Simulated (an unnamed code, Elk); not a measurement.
Core-level binding energy of In in In2Au

```xyz
3
Lattice="0.0000 3.2510 3.2510 3.2510 0.0000 3.2510 3.2510 3.2510 0.0000" Properties=species:S:1:pos:R:3 pbc="T T T"
In    1.6255    1.6255    1.6255
In    4.8765    4.8765    4.8765
Au    0.0000    0.0000    0.0000
```

The cell is entry 9009001 of the Crystallography Open Database, unrelaxed.

All numbers are PBE results (scalar-relativistic) from Elk 11.2.3 (with local patches), with a Γ-centred 7×7×7 k mesh, Fermi–Dirac smearing of 0.082 eV, R·Kmax = 7, lmax = 8, sphere radii In 2.43, Au 2.62 bohr, no spin polarisation. Methods: all-electron APW+lo with Dirac cores.

Spin–orbit coupling is left out of the bands (the Dirac cores keep it), which matters for the heavy atoms. Elk's basis wasn't converged run by run.

Part or all of an electron is taken from a core state of atom 1 (In) and put into the lowest empty bands, so the cell stays neutral. The hole repeats at 4.6 Å and is shared by both spins, which makes its energy higher than that of a spin-polarised hole, most of all for deep s shells.

PAW puts the pressure of this cell at 6.09 GPa.

| hole | ground-state level below the Fermi level (eV) | ΔE per electron (eV) | level below the new Fermi level (eV) | valence charge drawn into the sphere (e) |
| --- | --- | --- | --- | --- |
| 0.50 in 3p3/2 | 632.79 | 639.68 | 646.84 | 0.338 |
| 1.00 in 3p3/2 | 632.79 | 646.86 | ? | 0.689 |
| 1.00 in 3p1/2 | 670.88 | 685.60 | ? | 0.689 |

What belongs in the row "1.00 in 3p1/2", column "level below the new Fermi level (eV)"?

700.77.

Fill in "level below the new Fermi level (eV)" for the row "1.00 in 3p3/2".

661.38.

Which two entries should agree by Slater's transition-state argument, and do they?

The level at half a hole and the energy of the whole hole: 646.84 against 646.86 eV, a difference of -0.03 eV. The whole hole costs 14.1 eV more than the depth of the ground-state level.

What spin–orbit splitting do the two whole holes give?

38.74 eV, against 38.09 eV between the ground-state levels.

What does the unnamed code give on PAW files with a hole dataset, in the same cell and mesh (cutoff 420 eV, files made under PBE, valence without spin)?

3d 443.43 eV, 2p 3786.71 eV, 3p 659.01 eV. For p, d and f shells these are weighted means of the spin–orbit lines, which lie above the line of higher j. The two programs treat the hole's spin and the core's relativity in different ways, so their absolute values needn't agree.

Wall-clock times with 3 atoms in the input: unnamed code (2 runs), 5.7 to 9.8 s each. They ran on one thread of Intel Xeon Platinum 8488C (Sapphire Rapids). The times give a sense of scale. The hosts were shared with other jobs. The unnamed code was a development build.
